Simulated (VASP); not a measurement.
# TiCo3 (Pm-3m) in VASP: single point with PBE

Aim: the single point of TiCo3 with PBE.

All numbers are computed with VASP 6.6.1; they aren't measurements. Logs are shortened: lines on timing, memory, paths and dates and some standing lists are left out, and cuts for length are marked.

### Step 1. The structure

It takes space group Pm-3m (No. 221, cubic). Conventional cell: a = 3.614 Å, b = 3.614 Å, c = 3.614 Å, α = 90.00°, β = 90.00°, γ = 90.00°. Ti (site symmetry m-3m) has 12 Co at 2.56 Å as nearest neighbours. Co (site symmetry 4/mmm) has 4 Ti at 2.56 Å and 8 Co at 2.56 Å as nearest neighbours.

### Step 2. Single point, PBE, collinear spin, typed start

The input, INCAR:

```
SYSTEM = TiCo3
PREC = Accurate
ENCUT = 520
EDIFF = 1E-6
ISMEAR = -1
SIGMA = 0.03
LREAL = .FALSE.
LASPH = .TRUE.
NELM = 150
ALGO = Fast
ISIF = 2
LWAVE = .FALSE.
LCHARG = .FALSE.
ISPIN = 2
MAGMOM = 0 2 2 2
LORBIT = 11
LMAXMIX = 4
GGA = PE
NBANDS = 32
```

The input, KPOINTS:

```
regular mesh
0
G
  9 9 9
  0 0 0
```

The input, POSCAR:

```
TiCo3
1.0
    3.6140000000      0.0000000000      0.0000000000
    0.0000000000      3.6140000000      0.0000000000
    0.0000000000      0.0000000000      3.6140000000
Ti Co
1 3
Direct
    0.0000000000      0.0000000000      0.0000000000
    0.0000000000      0.5000000000      0.5000000000
    0.5000000000      0.0000000000      0.5000000000
    0.5000000000      0.5000000000      0.0000000000
```

Potentials or basis: VASP PAW PBE potentials, release 64 (Ti_sv, Co).

Launch:

```console
cat potpaw_PBE.64/Ti_sv/POTCAR potpaw_PBE.64/Co/POTCAR > POTCAR
mpirun -np 1 vasp_std > vasp.out
```

OUTCAR:

```text
SYSTEM = TiCo3
   PREC = Accurate
   ENCUT = 520
   EDIFF = 1E-6
   ISMEAR = -1
   LREAL = .FALSE.
   LASPH = .TRUE.
   NELM = 150
   ISIF = 2
   ISPIN = 2
   LORBIT = 11
   GGA = PE

 ion  position               nearest neighbor table
   1  0.000  0.000  0.000-   2 2.56   3 2.56   4 2.56   2 2.56   3 2.56   2 2.56   4 2.56   2 2.56
                             3 2.56   4 2.56   3 2.56   4 2.56
   2  0.000  0.500  0.500-   1 2.56   3 2.56   4 2.56   1 2.56   4 2.56   1 2.56   3 2.56   1 2.56
                             3 2.56   4 2.56   4 2.56   3 2.56
   3  0.500  0.000  0.500-   1 2.56   2 2.56   4 2.56   1 2.56   4 2.56   2 2.56   4 2.56   4 2.56
                             1 2.56   2 2.56   1 2.56   2 2.56
   4  0.500  0.500  0.000-   1 2.56   2 2.56   3 2.56   2 2.56   3 2.56   1 2.56   3 2.56   3 2.56
                             1 2.56   2 2.56   2 2.56   1 2.56

  LATTYP: Found a simple cubic cell.
 ALAT       =     3.6140000000

  Lattice vectors:

 A1 = (   3.6140000000,   0.0000000000,   0.0000000000)
 A2 = (   0.0000000000,   3.6140000000,   0.0000000000)
 A3 = (   0.0000000000,   0.0000000000,   3.6140000000)

Analysis of symmetry for initial positions (statically):
=====================================================================
 Subroutine PRICEL returns:
 Original cell was already a primitive cell.

 Routine SETGRP: Setting up the symmetry group for a
 simple cubic supercell.

 Subroutine GETGRP returns: Found 48 space group operations
 (whereof 48 operations were pure point group operations)
 out of a pool of 48 trial point group operations.

The static configuration has the point symmetry O_h .

Analysis of symmetry for dynamics (positions and initial velocities):
=====================================================================
 Subroutine PRICEL returns:
 Original cell was already a primitive cell.

 Routine SETGRP: Setting up the symmetry group for a
 simple cubic supercell.

 Subroutine GETGRP returns: Found 48 space group operations
 (whereof 48 operations were pure point group operations)
 out of a pool of 48 trial point group operations.

The dynamic configuration has the point symmetry O_h .

Analysis of structural, dynamic, and magnetic symmetry:
=====================================================================
 Subroutine PRICEL returns:
 Original cell was already a primitive cell.

 Routine SETGRP: Setting up the symmetry group for a
 simple cubic supercell.

 Subroutine GETGRP returns: Found 48 space group operations
 (whereof 48 operations were pure point group operations)
 out of a pool of 48 trial point group operations.

The overall configuration has the point symmetry O_h .

 Subroutine INISYM returns: Found 48 space group operations
 (whereof 48 operations are pure point group operations),
 and found     1 'primitive' translations

----------------------------------------------------------------------------------------

                                     Primitive cell

  volume of cell :      47.2024

  direct lattice vectors                    reciprocal lattice vectors
     3.614000000  0.000000000  0.000000000     0.276701716  0.000000000  0.000000000
     0.000000000  3.614000000  0.000000000     0.000000000  0.276701716  0.000000000
     0.000000000  0.000000000  3.614000000     0.000000000  0.000000000  0.276701716

  length of vectors
     3.614000000  3.614000000  3.614000000     0.276701716  0.276701716  0.276701716

  position of ions in fractional coordinates (direct lattice)
     0.000000000  0.000000000  0.000000000
     0.000000000  0.500000000  0.500000000
     0.500000000  0.000000000  0.500000000
     0.500000000  0.500000000  0.000000000

  ion indices of the primitive-cell ions
   primitive index   ion index
                 1           1
                 2           2
                 3           3
                 4           4

----------------------------------------------------------------------------------------

 KPOINTS: regular mesh

Automatic generation of k-mesh.
 Grid dimensions read from file:
 generate k-points for:    9    9    9

 Generating k-lattice:

  Cartesian coordinates                     Fractional coordinates (reciprocal lattice)
     0.030744635  0.000000000  0.000000000     0.111111111  0.000000000  0.000000000
     0.000000000  0.030744635  0.000000000     0.000000000  0.111111111  0.000000000
     0.000000000  0.000000000  0.030744635     0.000000000  0.000000000  0.111111111

  Length of vectors
     0.030744635  0.030744635  0.030744635

  Shift w.r.t. Gamma in fractional coordinates (k-lattice)
     0.000000000  0.000000000  0.000000000

 Subroutine IBZKPT returns following result:
 ===========================================

 Found     35 irreducible k-points:

 Following reciprocal coordinates:
            Coordinates               Weight
  0.000000  0.000000  0.000000      1.000000
  0.111111  0.000000  0.000000      6.000000
  0.222222  0.000000  0.000000      6.000000
  0.333333  0.000000  0.000000      6.000000
  0.444444  0.000000  0.000000      6.000000
  0.111111  0.111111  0.000000     12.000000
[... 16 lines left out ...]
  0.333333  0.333333  0.111111     24.000000
  0.444444  0.333333  0.111111     48.000000
 [... further k-points ...]
   k-points           NKPTS =     35   k-points in BZ     NKDIM =     35   number of bands    NBANDS=     32
   number of dos      NEDOS =    301   number of ions     NIONS =      4
   total plane-waves  NPLWV =  21952
   dimension x,y,z NGX =    28 NGY =   28 NGZ =   28
   dimension x,y,z NGXF=    56 NGYF=   56 NGZF=   56
   ions per type =               1   3
   NGX,Y,Z   is equivalent  to a cutoff of  12.88, 12.88, 12.88 a.u.
   NGXF,Y,Z  is equivalent  to a cutoff of  25.76, 25.76, 25.76 a.u.
 SYSTEM =  TiCo3
   PREC   = accura    normal or accurate (medium, high low for compatibility)
   ISTART =      0    job   : 0-new  1-cont  2-samecut
   ICHARG =      2    charge: 1-file 2-atom 10-const
   ISPIN  =      2    spin polarized calculation?
   LNONCOLLINEAR =      F non collinear calculations
   LSORBIT =      F    spin-orbit coupling
   LASPH  =      T    aspherical Exc in radial PAW
   ENCUT  =  520.0 eV  38.22 Ry    6.18 a.u.   6.72  6.72  6.72*2*pi/ulx,y,z
   NELM   =    150;   NELMIN=  2; NELMDL= -5     # of ELM steps
   EDIFF  = 0.1E-05   stopping-criterion for ELM
   LREAL  =      F    real-space projection
   EDIFFG = 0.1E-04   stopping-criterion for IOM
   NSW    =      0    number of steps for IOM
   IBRION =     -1    ionic relax: 0-MD 1-quasi-New 2-CG
   NFREE  =      0    steps in history (QN), initial steepest desc. (CG)
   ISIF   =      2    stress and relaxation
   ISYM   =      2    0-nonsym 1-usesym 2-fastsym
   POTIM  = 0.5000    time-step for ionic-motion
   TEBEG  =    0.0;   TEEND  =   0.0 temperature during run
   PSTRESS=    0.0 pullay stress
   NELECT =      39.0000    total number of electrons
   NUPDOWN=      -1.0000    fix difference up-down
   EMIN   =  10.00;   EMAX   =-10.00  energy-range for DOS
   EFERMI =   0.00;   METHOD = LEGACY
   ISMEAR =    -1;   SIGMA  =   0.03  broadening in eV -4-tet -1-fermi 0-gaus
   EFERMI_NEDOS =   21; number of points for ismear=-14 and -15
   IALGO  =     68    algorithm
   IMIX   =      4    mixing-type and parameters
     AMIX     =   0.40;   BMIX     =  1.00
     AMIX_MAG =   1.60;   BMIX_MAG =  1.00
  volume/ion in A,a.u.               =      11.80        79.63
  Fermi-wavevector in a.u.,A,eV,Ry     =   1.536178  2.902956 32.107613  2.359843
  Thomas-Fermi vector in A             =   2.642863
   LORBIT       =     11    0 simple, 1 ext, 2 COOP (PROOUT), +10 PAW based schemes
   GGA     = PE    functional components
   LHFCALC =     F    Hartree Fock is set to
   AEXX    =    0.0000 exact exchange contribution
   IVDW    =     0    specifies the selected vdW correction
   LEPSILON=     F    determine dielectric tensor
   LRPA    =     F    only Hartree local field effects (RPA)
 spin polarized calculation
 RMM-DIIS sequential band-by-band and
  energy-cutoff  :      520.00
  volume of cell :       47.20
 maximum number of plane-waves:      1309
 NGX is ok and might be reduce to    28
   NGX = 13   NGY = 13   NGZ = 13

 number of electron      39.0000027 magnetization       2.6643207

 Free energy of the ion-electron system (eV)
  ---------------------------------------------------
  ext. energy  EPLUGINS =         0.00000000
  ---------------------------------------------------
  free energy    TOTEN  =       -29.99903555 eV

  energy without entropy =      -29.98617818  energy(sigma->0) =      -29.99260686

 E-fermi :  10.0224     XC(G=0): -13.0781

 val. band max:       10.0114429866   @ k =   0.4444   0.2222   0.0000
 cond. band min:      10.0436285748   @ k =   0.3333   0.2222   0.2222
 fundamental gap:      0.0321855882
 Fermi energy:        10.0224184675

 spin component 1

 k-point     1 :       0.0000    0.0000    0.0000
  band No.  band energies     occupation
      1     -46.4095      1.00000
      2     -22.6537      1.00000
      3     -22.6537      1.00000
      4     -22.6537      1.00000
      5       2.0454      1.00000
      6       5.5228      1.00000
[... 805 lines left out ...]
     30      20.1917      0.00000
     31      22.0690      0.00000

 [... further k-points ...]

 spin component 2

 k-point     1 :       0.0000    0.0000    0.0000
  band No.  band energies     occupation
      1     -46.8032      1.00000
      2     -23.0526      1.00000
      3     -23.0526      1.00000
      4     -23.0526      1.00000
      5       1.9810      1.00000
      6       6.0048      1.00000
[... 805 lines left out ...]
     30      20.3107      0.00000
     31      22.2804      0.00000

 [... further k-points ...]

 [bands above 31 left out]

------------------------ aborting loop because EDIFF is reached ----------------------------------------

  FORCE on cell =-STRESS in cart. coord.  units (eV):
  Direction    XX          YY          ZZ          XY          YZ          ZX
  --------------------------------------------------------------------------------------
  -------------------------------------------------------------------------------------
  Total       -0.5820469     -0.5820469     -0.5820469     -0.0000000     -0.0000000     -0.0000000
  in kB      -19.7562333    -19.7562333    -19.7562333     -0.0000000     -0.0000000     -0.0000000
  external PRESSURE =     -19.7562333 kB  Pullay stress =       0.0000000 kB

 VOLUME and BASIS-vectors are now :
 -----------------------------------------------------------------------------
  energy-cutoff  :      520.00
  volume of cell :       47.20
      direct lattice vectors                 reciprocal lattice vectors
     3.614000000  0.000000000  0.000000000     0.276701716  0.000000000  0.000000000
     0.000000000  3.614000000  0.000000000     0.000000000  0.276701716  0.000000000
     0.000000000  0.000000000  3.614000000     0.000000000  0.000000000  0.276701716

 POSITION                                       TOTAL-FORCE (eV/Angst)
 -----------------------------------------------------------------------------------
      0.00000      0.00000      0.00000         0.000000      0.000000      0.000000
      0.00000      1.80700      1.80700         0.000000      0.000000      0.000000
      1.80700      0.00000      1.80700         0.000000      0.000000      0.000000
      1.80700      1.80700      0.00000         0.000000      0.000000      0.000000
 -----------------------------------------------------------------------------------
    total drift:                                0.000000      0.000000      0.000000

  FREE ENERGIE OF THE ION-ELECTRON SYSTEM (eV)
  ---------------------------------------------------
  free  energy   TOTEN  =       -29.9990355466 eV

  energy  without entropy=      -29.9861781783  energy(sigma->0) =      -29.99260686

 total charge

# of ion       s       p       d       tot
------------------------------------------
    1        2.262   6.186   1.924  10.372
    2        0.498   0.493   7.301   8.293
    3        0.498   0.493   7.301   8.293
    4        0.498   0.493   7.301   8.293
--------------------------------------------------
tot          3.757   7.666  23.828  35.251

 magnetization (x)

# of ion       s       p       d       tot
------------------------------------------
    1       -0.010  -0.030  -0.408  -0.448
    2       -0.006  -0.028   1.119   1.085
    3       -0.006  -0.028   1.119   1.085
    4       -0.006  -0.028   1.119   1.085
--------------------------------------------------
tot         -0.027  -0.114   2.949   2.807
```

Run time: 1.8 min. Hardware: 1 thread of Intel Xeon Platinum 8488C (Sapphire Rapids), shared host; peak memory 0.22 GiB.

What came out:

- Free energy: -29.9990 eV
- Pressure: -2.0 GPa
- Band gap on the k mesh: none (metal or under the smearing width)
- Net moment: 2.66 μB per cell
- Site moments: Ti -0.45; Co +1.08 μB
- Valence electrons inside the program's atomic spheres: Ti 10.37; Co 8.29
